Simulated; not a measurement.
# ReSbO6: ¹⁷O NMR of the central transition

Cell: a computed structure from the Materials Project (it need not be an observed phase).

Space group P2_1/m (No. 11); a = 5.2164, b = 7.3823, c = 5.3635 Å, β = 90.02°.

```
site  Wyckoff  site symmetry       x       y       z
  Re       2b             -1  0.5000  0.5000  0.0000
  Sb       2c             -1  0.0000  0.5000  0.5000
  O5       4f              1  0.6893  0.5498  0.7124
  O6       4f              1  0.7927  0.9504  0.1909
 O11       2e              m  0.1200  0.7500  0.5230
 O13       2e              m  0.5853  0.2500  0.9837
```

One atom of each set is listed.

Computed with an electronic-structure code: DFT, PBE, plane waves and PAW, scalar-relativistic, 420 eV cutoff, Γ-centred 5×4×5 k-points, Fermi–Dirac smearing 0.02 eV.

¹⁷O has I = 5/2 and Q = -25.58 mb (Pyykkö 2018); at 16.4 T its Larmor frequency is ν₀ = 94.7 MHz. Only the quadrupole interaction is simulated: positions count from each site's isotropic chemical shift, and shift anisotropy, dipolar and J coupling are left out, though they dominate static lines narrower than about 10 kHz.

Q: Give C_Q, η, the quadrupolar product P_Q = |C_Q|(1 + η²/3)^½, the second-order isotropic shift and the breadth of the pattern (static powder) for each O site.

A: 

| site | first shell | C_Q (MHz) | η | P_Q (MHz) | δ_QIS (ppm) | breadth (kHz) |
| --- | --- | --- | --- | --- | --- | --- |
| O5 | 1 Re at 1.87 Å, 1 Sb at 2.02 Å, angle 149° | -5.16 | 0.30 | 5.24 | -18.4 | 11.2 |
| O6 | 1 Re at 1.87 Å, 1 Sb at 2.01 Å, angle 148° | -5.25 | 0.38 | 5.38 | -19.4 | 12.2 |
| O11 | 2 Sb at 1.95 Å, angle 142° | -9.19 | 0.42 | 9.46 | -59.9 | 38.5 |
| O13 | 2 Re at 1.90 Å, angle 152° | -3.79 | 0.18 | 3.81 | -9.72 | 5.51 |

δ_QIS = −(ν_Q²/30ν₀²)[I(I+1) − 3/4](1 + η²/3) × 10⁶ ppm with ν_Q = 3|C_Q|/[2I(2I−1)]; it falls as 1/B₀² in ppm, and the breadth as 1/B₀ in kHz.

At O5 and O6 V_zz points along the longer of its two bonds, to Sb (within 7°) in each case. At O11 and O13 V_zz runs parallel to the line that joins its two neighbours (within 1°) in each case.

The largest force is 0.5 eV/Å, so the atoms aren't at the calculated equilibrium and relaxing them would move these values. Without spin–orbit coupling the gradients at and beside Re can be off by some per cent, at some sites by more.

The run behind this (16 atoms in its input) took 38 s on one thread of AMD EPYC 9R14 (Zen 4). The command was `dft run input.yaml --threads 1 --pin off --max-ram 2560MiB --backend cpu --events-out ev --progress --plain --runs-dir out`. The host was shared with other jobs. The program was a development build.
